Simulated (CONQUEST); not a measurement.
SnAs:

```
Sn As
1.0
     4.01707    0.00000    0.00000
     0.00000    4.01707    0.00000
     0.00000    0.00000    5.68100
Sn As
2 2
Direct
  0.00000 0.00000 0.00000
  0.50000 0.50000 0.50000
  0.00000 0.00000 0.50000
  0.50000 0.50000 0.00000
```

```yaml
Program: CONQUEST 1.3
Task: single point
Functional: PBE
Potentials_or_basis: PseudoDojo NC PBE, DZP, grid cutoff 120 Ha
k_mesh: 7 × 7 × 5
Occupations: fermi-dirac, width 0.05 eV
Spin: no spin polarisation
```

On this cell: pressure 5.9 GPa; largest force zero by symmetry; band gap on the k mesh none (metal or under the smearing width).

The same run follows on a disturbed copy (atoms moved at random, drawn with an rms of 0.05 Å):

```xyz
4
Lattice="4.0171 0.0000 0.0000 0.0000 4.0171 0.0000 0.0000 0.0000 5.6810" Properties=species:S:1:pos:R:3 pbc="T T T"
Sn    0.0127    0.0201    0.0349
Sn    2.0213    2.0287    2.8754
As    1.9807    2.0323    0.0074
As    3.9892    0.0238    2.8479
```

Q: What changes?

A: The energy (extrapolated to zero smearing) moves by +1.3 meV/atom; pressure 5.8 GPa; largest force 0.112 eV/Å; band gap on the k mesh none (metal or under the smearing width).

Forces on the atoms (eV/Å):
```
Sn  -0.089  0.011 -0.067
Sn  -0.089  0.011 -0.067
As   0.077 -0.002  0.073
As   0.077 -0.002  0.073
```

The forces don't sum to zero, so they hold noise of the program's grid.

Caveats: the box holds several primitive cells, so bands are folded and the points are those of the box's own zone; the basis of atomic orbitals isn't converged, which shifts pressures, moduli and gaps; the run breaks the cell's symmetry a little (some runs).

Timing: of two timed runs behind this (PBE single point), the shorter took 90 s of wall time and the longer 99 s, on one thread of AMD EPYC 7R43 (Zen 3). Launch command: `Conquest`. The hosts were shared with other jobs.
